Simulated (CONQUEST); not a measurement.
Crystal: SiRh.

```
CELL_PARAMETERS angstrom
4.68608 0.00000 0.00000
0.00000 4.68608 0.00000
0.00000 0.00000 4.68608
ATOMIC_POSITIONS crystal
Rh 0.15329 0.15329 0.84671
Rh 0.65329 0.84671 0.65329
Rh 0.84671 0.34671 0.34671
Rh 0.34671 0.65329 0.15329
Si 0.84190 0.84190 0.15810
Si 0.34190 0.15810 0.34190
Si 0.15810 0.65810 0.65810
Si 0.65810 0.34190 0.84190
```

The cell comes from a database or a generator and needn't be the stable form of this composition.

```yaml
Program: CONQUEST 1.3
Task: single point
Functional: PBE
Potentials_or_basis: PseudoDojo NC PBE, DZP, grid cutoff 120 Ha
k_mesh: 6 × 6 × 6
Occupations: fermi-dirac, width 0.05 eV
Spin: no spin polarisation
```

On this cell: pressure 9.5 GPa; largest force 0.055 eV/Å; band gap on the k mesh none (metal or under the smearing width).

The same run follows on a disturbed copy (atoms moved at random, drawn with an rms of 0.05 Å):

```
CELL_PARAMETERS angstrom
4.68608 0.00000 0.00000
0.00000 4.68608 0.00000
0.00000 0.00000 4.68608
ATOMIC_POSITIONS crystal
Rh 0.14202 0.13984 0.85291
Rh 0.64038 0.84823 0.65264
Rh 0.84140 0.34281 0.34836
Rh 0.34516 0.66239 0.15087
Si 0.85248 0.83137 0.15970
Si 0.33540 0.15929 0.34675
Si 0.16076 0.65393 0.66607
Si 0.66642 0.33371 0.84504
```

Problem. What does the disturbed cell give?

Solution. The energy (extrapolated to zero smearing) moves by +18.5 meV/atom; pressure 10.7 GPa; largest force 1.266 eV/Å; band gap on the k mesh none (metal or under the smearing width).

Forces in eV/Å, atoms in the order of the input:
```
Rh   0.477  0.838 -0.130
Rh   0.672 -0.270 -0.170
Rh   0.269  0.254  0.150
Rh   0.311 -1.158  0.404
Si  -0.790  0.187  0.243
Si   0.176  0.074 -0.137
Si  -0.376 -0.256 -0.472
Si  -0.742  0.332  0.109
```

Stress tensor (GPa, compression positive):
```
11.03 -0.49  0.18
-0.49 10.33 -0.26
 0.18 -0.26 10.73
```

Caveats: the basis of atomic orbitals isn't converged, which shifts pressures, moduli and gaps.

Of two timed runs behind this (PBE single point), the shorter needed 2.6 min of wall time and the longer 4 min, on one thread of Intel Xeon 6985P-C (Granite Rapids). Launch command: `OMP_NUM_THREADS=1 Conquest`. The hosts were shared with other jobs.
